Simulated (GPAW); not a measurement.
# Cu (Fm-3m) in GPAW: a series of runs, part 3 of 3

GPAW 26.7.0.

**6. Equation of state, AM05**

Contents of run.py:

```python
from ase.eos import EquationOfState
from ase.io import Trajectory, read
from ase.units import GPa
from gpaw import GPAW, PW, setup_paths

setup_paths.insert(0, '.')

atoms = read('Cu.xyz')

traj = Trajectory('eos.traj', 'w')
volumes, energies = [], []
for x in [0.94, 0.96, 0.98, 1.0, 1.02, 1.04, 1.06]:
    a = atoms.copy()
    a.set_cell(atoms.cell * x**(1 / 3), scale_atoms=True)
    calc = GPAW(mode=PW(600),
                xc='AM05',
                kpts={'size': (13, 13, 13), 'gamma': True},
                occupations={'name': 'fermi-dirac', 'width': 0.05},
                nbands=14,
                convergence={'density': 1e-05, 'energy': 1e-05},
                maxiter=150,
                txt=f'eos-{x:.2f}.txt')
    a.calc = calc
    energies.append(a.get_potential_energy(force_consistent=True))
    volumes.append(a.get_volume())
    p = -a.get_stress()[:3].mean() / GPa
    calc.write(f'eos-{x:.2f}.gpw')
    traj.write(a)
    print(f'{x:.2f} {volumes[-1]:10.4f} A^3 {energies[-1]:14.6f} eV {p:9.3f} GPa', flush=True)

v0, e0, B = EquationOfState(volumes, energies, eos='birchmurnaghan').fit()
print(f'V0 = {v0:.4f} A^3, E0 = {e0:.6f} eV, B0 = {B / GPa:.2f} GPa')
```

Contents of Cu.xyz:

```xyz
1
Lattice="0.0000000000 1.8075000000 1.8075000000 1.8075000000 0.0000000000 1.8075000000 1.8075000000 1.8075000000 0.0000000000" Properties=species:S:1:pos:R:3 pbc="T T T"
Cu     0.0000000000      0.0000000000      0.0000000000
```

Potentials or basis: PAW data sets generated in the run's folder for this functional, pw.

The run is started by

```
> gpaw-setup -f AM05 Cu
> OMP_NUM_THREADS=1 python run.py
```

The program printed:

```text
__  _  _
 | _ |_)|_||  |
 |__||  | ||/\| - 26.7.0

Input parameters:
  mode=PW(ecut=600.0),
  convergence={'density': 1e-05, 'energy': 1e-05},
  kpts=MonkhorstPack(size=(13, 13, 13), gamma=True),
  maxiter=150,
  nbands=14,
  occupations=Occupations(name='fermi-dirac', width=0.05),
  xc=XC(name='AM05')

Diagonalizing LCAO Hamiltonian
Converting LCAO to pw mode

       Cu

Atoms  # Å, Bohr magnetons
|   | symbol |        x |        y |        z |    initial magnetic moments |
|---|--------|----------|----------|----------|-----------------------------|
| 0 |     Cu | 0.000000 | 0.000000 | 0.000000 | ( 0.0000,  0.0000,  0.0000) |

Unit cell  # Å
| periodic |        x |        y |        z |  lengths |    angles |
|----------|----------|----------|----------|----------|-----------|
|      yes | 0.000000 | 1.783071 | 1.783071 | 2.521644 | 60.000000 |
|      yes | 1.783071 | 0.000000 | 1.783071 | 2.521644 | 60.000000 |
|      yes | 1.783071 | 1.783071 | 0.000000 | 2.521644 | 60.000000 |

Number of symmetries: 48
Symmetry operations  # r_c * U_cc + t_c -> r_c
|    | kind |            matrix            |
|----|------|------------------------------|
|  0 |  σ   |  1, 0, 0,  1, 0,-1,  1,-1, 0 |
|  1 |  C2  |  1, 0, 0,  1,-1, 0,  1, 0,-1 |
|  2 |  E   |  1, 0, 0,  0, 1, 0,  0, 0, 1 |
|  3 |  σ   |  1, 0, 0,  0, 0, 1,  0, 1, 0 |
|  4 |  C4  |  1, 0,-1,  1, 0, 0,  1,-1, 0 |
|  5 |  S6  |  1, 0,-1,  1,-1, 0,  1, 0, 0 |
|  6 |  σ   |  1, 0,-1,  0, 1,-1,  0, 0,-1 |
|  7 |  C3  |  1, 0,-1,  0, 0,-1,  0, 1,-1 |
|  8 |  S6  |  1,-1, 0,  1, 0, 0,  1, 0,-1 |
|  9 |  C4  |  1,-1, 0,  1, 0,-1,  1, 0, 0 |
| 10 |  C3  |  1,-1, 0,  0,-1, 1,  0,-1, 0 |
| 11 |  σ   |  1,-1, 0,  0,-1, 0,  0,-1, 1 |
| 12 |  σ   |  0, 1, 0,  1, 0, 0,  0, 0, 1 |
| 13 |  C4  |  0, 1, 0,  0, 1,-1, -1, 1, 0 |
| 14 |  C3  |  0, 1, 0,  0, 0, 1,  1, 0, 0 |
| 15 |  S6  |  0, 1, 0, -1, 1, 0,  0, 1,-1 |
| 16 |  C2  |  0, 1,-1,  1, 0,-1,  0, 0,-1 |
| 17 |  σ   |  0, 1,-1,  0, 1, 0, -1, 1, 0 |
| 18 |  S4  |  0, 1,-1,  0, 0,-1,  1, 0,-1 |
| 19 |  C4  |  0, 1,-1, -1, 1, 0,  0, 1, 0 |
| 20 |  C3  |  0, 0, 1,  1, 0, 0,  0, 1, 0 |
| 21 |  σ   |  0, 0, 1,  0, 1, 0,  1, 0, 0 |
| 22 |  S6  |  0, 0, 1,  0,-1, 1, -1, 0, 1 |
| 23 |  C4  |  0, 0, 1, -1, 0, 1,  0,-1, 1 |
| 24 |  S4  |  0, 0,-1,  1, 0,-1,  0, 1,-1 |
| 25 |  C3  |  0, 0,-1,  0, 1,-1,  1, 0,-1 |
| 26 |  C2  |  0, 0,-1,  0,-1, 0, -1, 0, 0 |
| 27 |  S6  |  0, 0,-1, -1, 0, 0,  0,-1, 0 |
| 28 |  S4  |  0,-1, 1,  1,-1, 0,  0,-1, 0 |
| 29 |  C4  |  0,-1, 1,  0, 0, 1, -1, 0, 1 |
| 30 |  C2  |  0,-1, 1,  0,-1, 0,  1,-1, 0 |
| 31 |  σ   |  0,-1, 1, -1, 0, 1,  0, 0, 1 |
| 32 |  C3  |  0,-1, 0,  1,-1, 0,  0,-1, 1 |
| 33 |  S6  |  0,-1, 0,  0, 0,-1, -1, 0, 0 |
| 34 |  S4  |  0,-1, 0,  0,-1, 1,  1,-1, 0 |
| 35 |  C2  |  0,-1, 0, -1, 0, 0,  0, 0,-1 |
| 36 |  C2  | -1, 1, 0,  0, 1, 0,  0, 1,-1 |
| 37 |  S6  | -1, 1, 0,  0, 1,-1,  0, 1, 0 |
| 38 |  S4  | -1, 1, 0, -1, 0, 1, -1, 0, 0 |
| 39 |  C3  | -1, 1, 0, -1, 0, 0, -1, 0, 1 |
| 40 |  S6  | -1, 0, 1,  0, 0, 1,  0,-1, 1 |
| 41 |  C2  | -1, 0, 1,  0,-1, 1,  0, 0, 1 |
| 42 |  C3  | -1, 0, 1, -1, 1, 0, -1, 0, 0 |
| 43 |  S4  | -1, 0, 1, -1, 0, 0, -1, 1, 0 |
| 44 |  C2  | -1, 0, 0,  0, 0,-1,  0,-1, 0 |
| 45 |  i   | -1, 0, 0,  0,-1, 0,  0, 0,-1 |
| 46 |  σ   | -1, 0, 0, -1, 1, 0, -1, 0, 1 |
| 47 |  C2  | -1, 0, 0, -1, 0, 1, -1, 1, 0 |

BZ-sampling:
  Number of BZ points: 2197
  Number of IBZ points: 84

  Monkhorst-Pack size: [13, 13, 13]
  Monkhorst-Pack shift: [0, 0, 0]

K-points  # in reciprocal-cell coordinates
|     |                                coordinates |     weight |
|-----|--------------------------------------------|------------|
|   0 | (  0.00000000,   0.00000000,   0.00000000) | 0.00045517 |
|   1 | (  0.07692308,   0.07692308,   0.00000000) | 0.00273100 |
|   2 | (  0.07692308,   0.07692308,   0.07692308) | 0.00364133 |
|   3 | (  0.15384615,   0.07692308,   0.07692308) | 0.00546199 |
|   4 | (  0.15384615,   0.15384615,   0.00000000) | 0.00273100 |
|   5 | (  0.15384615,   0.15384615,   0.07692308) | 0.01092399 |
|   6 | (  0.15384615,   0.15384615,   0.15384615) | 0.00364133 |
|   7 | (  0.23076923,   0.15384615,   0.07692308) | 0.01092399 |
|   8 | (  0.23076923,   0.15384615,   0.15384615) | 0.01092399 |
|   9 | (  0.23076923,   0.23076923,   0.00000000) | 0.00273100 |
| ... |                                            |            |
|  83 | (  0.46153846,   0.46153846,   0.46153846) | 0.00364133 |

Plane wave coefficients: 388
Cutoff: 600.0 eV

Spin-components: 1 (collinear spins)
Bands:           14
Projectors:      6
Spin-degeneracy: 2
Datatype:        complex128

Parallelization:
  kpt:    1
  domain: 1
  band:   1

Density:
  Valence electrons: 11.0
  Components: 1
  Grid points: [15 15 15]
  Charge: 0.0  # |e|

Potential:
  Grid points: [15 15 15]

species:
  Cu:
    name:    Copper
    Z:       29.0
    valence: 11
    core:    18
    charge:  0.0  # [|e|]
    compensation charges:
      type: gauss
      rc: 0.33  # [Å]
      lmax: 2
    cutoffs:
      filter: 2.06  # [Å]
      core: 2.43  # [Å]
    projectors
    | kind |    occ | energy [eV] | rcut [Å] |
    |------|--------|-------------|----------|
    |   4s |  1.000 |      -4.554 |    1.164 |
    |   4p |  0.000 |      -0.632 |    1.164 |
    |   3d | 10.000 |      -5.051 |    1.058 |
    |    s |        |      22.657 |    1.164 |
    |    p |        |      26.579 |    1.164 |
    |    d |        |      22.160 |    1.058 |

    Using partial waves for Cu as LCAO basis

Reference energy: -44955.399014  # eV

eigensolver:
  PPCG
  Converge bands: occupied
  niter=2

density mixing:
  MSR1-Mixer
  Pratt-step length: 0.05
  Maximum mixing coefficient: 0.75
  Old densities: 10
  SVD Regularization: 0.005
  Good broyden scale: 1.0
  Trust region scale: 1.0
  Backstep threshold: 4.0
  History deletion threshold: 6.0
  Fourier metric: weight=20.0, sigma=0.015

occupation numbers:
  Fermi-Dirac:
    width: 0.0500  # eV

poisson solver:
  ecut: 4800.0  # eV

xc functional:
  name: AM05 with 2 nearest neighbor stencil

convergence criteria:
- Maximum integral of absolute [dens]ity change: 1e-05 electrons / valence electron
- Maximum [total energy] change in last 3 cyles: 1e-05 eV / valence electron
- Maximum integral of absolute [eigenst]ate change: 4e-08 eV^2 / valence electron
maximum number of iterations: 150

SCF iterations
|iter     | |      energy | eigst |  dens |
|---------|-|-------------|-------|-------|
|iter:   1| |   -5.028104 | -0.41 |       |
|iter:   2| |   -4.626227 | -3.00 | -0.87 |
|iter:   3| |   -3.990150 | -1.94 | -0.97 |
|iter:   4| |   -3.979454 | -3.93 | -1.81 |
|iter:   5| |   -3.971750 | -3.45 | -1.95 |
|iter:   6| |   -3.971762 | -6.62 | -3.54 |
|iter:   7| |   -3.971763c| -6.11 | -3.62 |
|iter:   8| |   -3.971763c| -8.76c| -4.38 |
|iter:   9| |   -3.971763c| -7.81c| -4.91 |
|iter:  10| |   -3.971763c| -8.83c| -5.53c|

Converged in 10 steps
Energy contributions relative to reference atoms: (reference = -44955.399014)

Energy contributions:
  Kinetic:         -13.071363
  Coulomb:          10.465567
  Zero:              0.062317
  External:          0.000000
  Xc:               -1.426911
  Entropy:          -0.002745
  Spinorbit:         0.000000
  ----------------------------
  Free energy:      -3.973136
  Extrapolated:     -3.971763

dipole moment: (-7.796465, -7.796465, -7.796465)  # |e|*Ang

Fermi level: 8.571
Eigenvalues  # (at kpt = [0.000, 0.000, 0.000])
| band index |      eig [eV] | occ [0-2] |
|------------|---------------|-----------|
|          0 |        -1.310 |     2.000 |
|          1 |         5.239 |     2.000 |
|          2 |         5.239 |     2.000 |
|          3 |         5.239 |     2.000 |
|          4 |         6.121 |     2.000 |
|          5 |         6.121 |     2.000 |
|          6 |        31.741 |     0.000 |
|          7 |        34.485 |     0.000 |
|          8 |        34.485 |     0.000 |
|          9 |        34.485 |     0.000 |
|         10 |        36.678 |     0.000 |
|         11 |        36.678 |     0.000 |
|         12 |        36.678 |     0.000 |
|         13 |        40.464 |     0.000 |

No gap
No difference between direct/indirect transitions

Stress tensor  # eV/Ang^3
|         x |         y |         z |
|-----------|-----------|-----------|
| -0.007147 |  0.000000 | -0.000000 |
|  0.000000 | -0.007147 | -0.000000 |
| -0.000000 | -0.000000 | -0.007147 |

# Writing to eos-0.96.gpw (mode='')
```

Results:

```
Equilibrium volume                      : 11.43 Å³/atom
Bulk modulus                            : 162 GPa
Pressure derivative of the bulk modulus : 5.2
```

Energy against volume, from the lowest point:
| volume (Å³/atom) | energy (meV/atom) |
| --- | --- |
| 11.102 | 4.75 |
| 11.338 | 0.00 |
| 11.574 | 0.45 |
| 11.810 | 5.50 |
| 12.047 | 14.56 |
| 12.283 | 27.17 |
| 12.519 | 42.91 |

Caveat: with these Cu and Au data sets, volumes or pressures lay over 1.5 % or 2 GPa off other programs in two to four cells of ten.

**7. The runs side by side**

| task | level | potentials or basis | cutoff (eV) | band path | band points | eigensolver | grid spacing | pressure (GPa) |
| --- | --- | --- | --- | --- | --- | --- | --- | --- |
| band structure | BP86 | PAW data sets generated in the run's folder for this functional, pw | 600 | GXWKGLUWLK,UX | 80 | - | - | 3.3 |
| band structure | PBE | GPAW PAW data sets (gpaw-data 1.2.1), fd | - | GXWKGLUWLK,UX | 80 | - | 0.16 Å | - |
| band structure | OLYP | PAW data sets generated in the run's folder for this functional, pw | 600 | GXWKGLUWLK,UX | 60 | davidson | - | 5.5 |
| equation of state | PBEsol+D3 | PAW data sets generated in the run's folder for this functional, pw | 600 | - | - | - | - | - |
| equation of state | AM05 | PAW data sets generated in the run's folder for this functional, pw | 600 | - | - | - | - | - |

Alike in all rows: no spin polarisation; cell as given; k mesh 13 × 13 × 13; smearing fermi-dirac 0.05 eV.

Caveats: with these Cu and Au data sets, volumes or pressures lay over 1.5 % or 2 GPa off other programs in two to four cells of ten (some runs); the minimum lies near or beyond the end of the volumes run (some runs).

Total energies depend on the potentials used, so only differences within one code and one set of settings carry meaning.
